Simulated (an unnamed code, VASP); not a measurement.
Two plane-wave programs on ZrS

```xyz
2
Lattice="0.0000 2.5945 2.5945 2.5945 0.0000 2.5945 2.5945 2.5945 0.0000" Properties=species:S:1:pos:R:3 pbc="T T T"
Zr    0.0000    0.0000    0.0000
S     2.5945    2.5945    2.5945
```

Alike in both runs: functional r2SCAN; k mesh 14 × 14 × 14; occupations gaussian, width 0.1 eV; no spin polarisation.

The unnamed code relaxed the structure, and its values are those at the end. VASP's run is a single point on that final structure, the one shown.

|  | VASP | unnamed code |
| --- | --- | --- |
| version | VASP 6.6.1 | unnamed code |
| potentials or method | VASP PAW PBE potentials, release 64 (Zr_sv, S) | scalar-relativistic, plane waves, PAW |
| plane-wave cutoff (eV) | 520 | 500 |
| valence electrons in the cell | 18 | 18 |

```tsv
	VASP	unnamed code	unnamed code less VASP
gap on the k mesh at the Fermi level (eV)	none	none	-
pressure (GPa)	3.0	3.0	+0.01
```

A gap of «none» marks a metal or a gap that the smearing closes.

Caveats: the PAW data sets were made with another functional, which shifts forces and pressure a little (VASP).
